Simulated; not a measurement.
# ZrGeSe: the cost of one run

Program: an electronic-structure code. Level of theory: DFT PBE, scalar-relativistic, plane waves, PAW. These are calculated values, not measurements.

1 further run of the same task is left out (set aside as unsound or not needed).

### 1 Starting point

Symmetry: P4/nmm, No. 129, tetragonal system. Conventional cell: a = 3.690 Å, b = 3.690 Å, c = 8.240 Å, α = 90.00°, β = 90.00°, γ = 90.00°. Zr (site symmetry 4mm) is surrounded by 5 Se at 2.77 to 2.88 Å and 4 Ge at 2.88 Å. Ge (site symmetry -4m2) has 4 Ge at 2.61 Å and 4 Zr at 2.88 Å as nearest neighbours. Around Se (site symmetry 4mm) lie 5 Zr at 2.77 to 2.88 Å.

Coordinates:

```xyz
6
Lattice="3.6900 0.0000 0.0000 0.0000 3.6900 0.0000 0.0000 0.0000 8.2400" Properties=species:S:1:pos:R:3 pbc="T T T"
Zr    0.0000    1.8450    2.2083
Zr    1.8450    0.0000    6.0317
Ge    0.0000    0.0000    0.0000
Ge    1.8450    1.8450    0.0000
Se    0.0000    1.8450    5.0923
Se    1.8450    0.0000    3.1477
```

The structure comes from the Crystallography Open Database.

### 2 A distortion of lower symmetry

Against the listed cell: strain xx, yy, zz, yz, xz, xy = +0.9, +5.5, +8.3, +0.9, +0.0, +0.0 %; atoms moved by 0.06 Å root mean square, at most 0.08 Å.

input.yaml reads:

```yaml
crystal:
  lattice:
    - [3.7218447, 0.0, 0.0]
    - [0.0, 3.8912526, 0.0330624]
    - [0.0, 0.0738304, 8.9216952]
  atoms:
    - { symbol: Zr, position: [-0.0021170317, 0.5066245925, 0.2675873178] }
    - { symbol: Zr, position: [0.4978829683, -0.0066245925, 0.7324126822] }
    - { symbol: Ge, position: [0.0026326594, -0.0201009718, -0.0048904993] }
    - { symbol: Ge, position: [0.5026326594, 0.5201009718, 0.0048904993] }
    - { symbol: Se, position: [-0.0005156277, 0.5039903232, 0.6117061569] }
    - { symbol: Se, position: [0.4994843723, -0.0039903232, 0.3882938431] }
basis:
  ecutwfc: 420
kpoints:
  mp_grid: { grid: [8, 8, 4] }
hamiltonian:
  xc: pbe
scf:
  occupations: { method: gaussian, width: 0.1 }
output:
  forces: true
  stress: true
  eigenvalues: true
  populations: true
```

Launch:

```
$ dft run input.yaml --threads 1 --pin off --max-ram 2560MiB --backend cpu --events-out ev --progress --plain --runs-dir out
```

Q: Estimate wall time and peak memory on 1 thread of AMD EPYC 7R43 (Zen 3), shared host.

About 69 s, with a peak of 0.69 GiB.
